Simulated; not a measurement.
Method: PBE+U (U_eff = 6 eV on X's open shell), scalar-relativistic; collinear spin; PAW, 420 eV, Γ-centred 8×8×4 mesh, 0.05 eV Gaussian smearing. The datasets are the program's generated set soft_2.

The calculation on XAl2Si2, where X is one element, gave:

| Property | Result |
| --- | --- |
| Space group | P-3m1 (No. 164) |
| Conventional cell | a = 4.200 Å, b = 4.200 Å, c = 7.221 Å, α = 90.00°, β = 90.00°, γ = 120.00° |
| Volume | 22.06 Å³/atom |
| Band gap | zero (metallic) |
| Density of states at the Fermi level | 0.12 states/(eV·atom) |
| Magnetic state | ferromagnetic (the only order tried) |
| Site spin moments | X 6.88 μB |
| Spin moment of the cell | 7.02 μB |
| Bader charges | X 1.19; Al 1.66; Si -2.25 e |
| f electrons (orthogonalised atomic orbitals) | X 6.97 |
| Bulk modulus (Birch–Murnaghan) | 57 GPa |
| Pressure derivative B0′ | 4.0 |

Sites: X on 1a, Al on 2d, Si on 2d.

Question: Which element is X?
A. Gd
B. Sm
C. Eu
D. Tb

Answer: C. X is Eu, so the compound is EuAl2Si2.

The chain of runs began from a measured cell (COD), expanded in volume.

No spin–orbit coupling, a notable omission for heavy elements. The run wasn't fully tested for a lower electronic state. Site moments are of spin, integrated over atomic spheres. Only parallel moments were tried, so the real magnetic order may be another.

Timing: 8 of the runs behind this (inputs of 5 atoms) needed 14 to 29 s of wall time each (median 18 s), on 4 threads of Arm Neoverse V2. Launch command: `dft run input.yaml --threads 4 --pin off --max-ram 7168MiB --backend cpu --events-out ev --progress --plain --runs-dir out`. The hosts were shared with other jobs. The program was a development build.
